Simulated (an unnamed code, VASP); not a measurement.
## CuO (Tenorite): VASP beside the unnamed code

```
CELL_PARAMETERS angstrom
2.39064 -1.74700 0.00000
2.39064 1.74700 0.00000
-0.87743 0.00000 5.15867
ATOMIC_POSITIONS crystal
Cu 0.49680 0.00320 0.50000
Cu 0.00320 0.49680 0.00000
O 0.40560 0.57140 0.75370
O 0.57140 0.40560 0.25370
```

Change from the starting cell: volume scaled by 1.06.

Alike in both runs: task single point; functional PBEsol; k mesh 10 × 10 × 5; occupations fermi-dirac, width 0.05 eV; no spin polarisation.

```csv
,VASP,unnamed code
version,VASP 6.6.1,unnamed code
potentials or method,"VASP PAW PBE potentials, release 64 (Cu, O)",unnamed-code PAW
plane-wave cutoff (eV),520,420
valence electrons in the cell,34,50
```

The unnamed code gave:

| Property | Result |
| --- | --- |
| gap on the k mesh at the Fermi level (eV) | none |
| pressure (GPa) | -11.5 |
| largest component of the traceless stress (GPa) | 4.19 |
| rms of the force components (eV/Å) | 0.381 |

Question: Estimate VASP's values.

Answer: gap on the k mesh at the Fermi level (eV): none; pressure (GPa): -10.9; largest component of the traceless stress (GPa): 3.88; rms of the force components (eV/Å): 0.382.

Atom by atom the forces differ by 0.019 eV/Å (rms over components). A gap of «none» marks a metal or a gap that the smearing closes. The two sets of potentials don't hold the same shells in valence.

Caveats: the run has no spin polarisation; semilocal functionals often make such compounds metallic where correlation or magnetic order opens a gap, which also shifts bond lengths; the PAW data sets were made with another functional, which shifts forces and pressure a little (VASP); the pressure holds a Pulay correction of +0.7 GPa for the finite cutoff (unnamed code); the PAW data sets come from PBE, with cores solved anew for the run's functional, which leaves a small shift of forces and pressure (unnamed code).

Run times:

|  | VASP | unnamed code |
| --- | --- | --- |
| wall time | not given | 11 s |
| run on | 1 core | 1 thread |
| processor | Intel Xeon 6975P-C (Granite Rapids) | Intel Xeon at 2.3 GHz |
| launch command | `mpirun -np 1 vasp_std > vasp.out` | `dft run input.yaml --threads 1 --pin off --max-ram 3584MiB --backend cpu --events-out ev --progress --plain --runs-dir out` |

Each run was timed once on a host shared with other jobs, which can slow it. A time includes anything else that the run computed. The unnamed code was a development build. These times show the scale of the cost.
